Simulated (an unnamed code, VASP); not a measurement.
This is a calculation of MgO2 for VASP 6.6.1.

The input INCAR:

```
SYSTEM = MgO2
PREC = Accurate ; ENCUT = 520
EDIFF = 1E-6 ; ISMEAR = -1
SIGMA = 0.05 ; LREAL = .FALSE.
LASPH = .TRUE. ; NELM = 60
ALGO = Normal ; ISIF = 2
LWAVE = .FALSE. ; LCHARG = .TRUE.
GGA = CA ; LELF = .TRUE.
LVHAR = .TRUE. ; NBANDS = 40
```

File KPOINTS:

```
Automatic mesh
0
G
  6 6 6
  0 0 0
```

File POSCAR:

```
MgO2
1.0
    4.7300417000      0.0000000000      0.0000000000
    0.0000000000      4.7300417000      0.0000000000
    0.0000000000      0.0000000000      4.7300417000
Mg O
4 8
Direct
    0.0000000000      0.0000000000      0.0000000000
    0.5000000000      0.0000000000      0.5000000000
    0.5000000000      0.5000000000      0.0000000000
    0.0000000000      0.5000000000      0.5000000000
    0.5894244400      0.9105755600      0.0894244400
    0.9105755600      0.0894244400      0.5894244400
    0.0894244400      0.5894244400      0.9105755600
    0.4105755600      0.4105755600      0.4105755600
    0.5894244400      0.5894244400      0.5894244400
    0.9105755600      0.4105755600      0.0894244400
    0.0894244400      0.9105755600      0.4105755600
    0.4105755600      0.0894244400      0.9105755600
```

Potentials or basis: VASP PAW LDA potentials, release 64 (Mg, O).

Command:

```sh
$ cat potpaw_LDA.64/Mg/POTCAR potpaw_LDA.64/O/POTCAR > POTCAR
$ mpirun -np 1 vasp_std > vasp.out
```

Task: Translate it to the unnamed code. Potentials there: unnamed-code PAW.

Result: As run (the cutoff follows the program's own potentials):

input.yaml

```yaml
crystal:
  lattice:
    - [4.7300417, 0.0, 0.0]
    - [0.0, 4.7300417, 0.0]
    - [0.0, 0.0, 4.7300417]
  atoms:
    - { symbol: Mg, position: [0.0, 0.0, 0.0] }
    - { symbol: Mg, position: [0.5, 0.0, 0.5] }
    - { symbol: Mg, position: [0.5, 0.5, 0.0] }
    - { symbol: Mg, position: [0.0, 0.5, 0.5] }
    - { symbol: O, position: [0.58942444, 0.91057556, 0.08942444] }
    - { symbol: O, position: [0.91057556, 0.08942444, 0.58942444] }
    - { symbol: O, position: [0.08942444, 0.58942444, 0.91057556] }
    - { symbol: O, position: [0.41057556, 0.41057556, 0.41057556] }
    - { symbol: O, position: [0.58942444, 0.58942444, 0.58942444] }
    - { symbol: O, position: [0.91057556, 0.41057556, 0.08942444] }
    - { symbol: O, position: [0.08942444, 0.91057556, 0.41057556] }
    - { symbol: O, position: [0.41057556, 0.08942444, 0.91057556] }
hamiltonian:
  xc: lda
  pseudopotentials: { kind: paw }
kpoints:
  mp_grid: { grid: [6, 6, 6] }
scf:
  occupations: { method: fermi_dirac, width: 0.05 }
output:
  forces: true
  stress: true
  eigenvalues: true
```

Potentials or basis: unnamed-code PAW.

Command:

```bash
$ dft run input.yaml --threads 2 --pin off --max-ram 5120MiB --backend cpu --events-out ev --progress --plain --runs-dir out
```

Both were run:

|  | VASP | unnamed code | unnamed code less VASP |
| --- | --- | --- | --- |
| gap on the k mesh at the Fermi level (eV) | 4.14 | 4.17 | +0.036 |
| least direct gap on the mesh (eV) | 4.29 | 4.32 | +0.033 |
| pressure (GPa) | 3.6 | 4.1 | +0.52 |
| rms of the force components (eV/Å) | 0.059 | 0.077 | +0.0176 |

Atom by atom the forces differ by 0.137 eV/Å (rms over components). One of these differences is far larger than is usual between the two programs; its cause wasn't traced. The two sets of potentials don't hold the same shells in valence.

Caveats: the pressure holds a Pulay correction of +1.2 GPa for the finite cutoff (unnamed code); the PAW data sets come from PBE, with cores solved anew for the run's functional, which leaves a small shift of forces and pressure (unnamed code). A k mesh can miss the band edges. A hybrid or GW would open this gap; LDA tends to underestimate it.

Time and hardware:

- unnamed code: 2.6 s of wall time on 2 threads of an Intel Xeon Platinum 8488C (Sapphire Rapids), started by `dft run input.yaml --threads 2 --pin off --max-ram 5120MiB --backend cpu --events-out ev --progress --plain --runs-dir out`.

Each run was timed once on a shared host, so it is rough. A run may also have computed things that aren't shown. The unnamed code was a development build. These times show the scale of the cost.
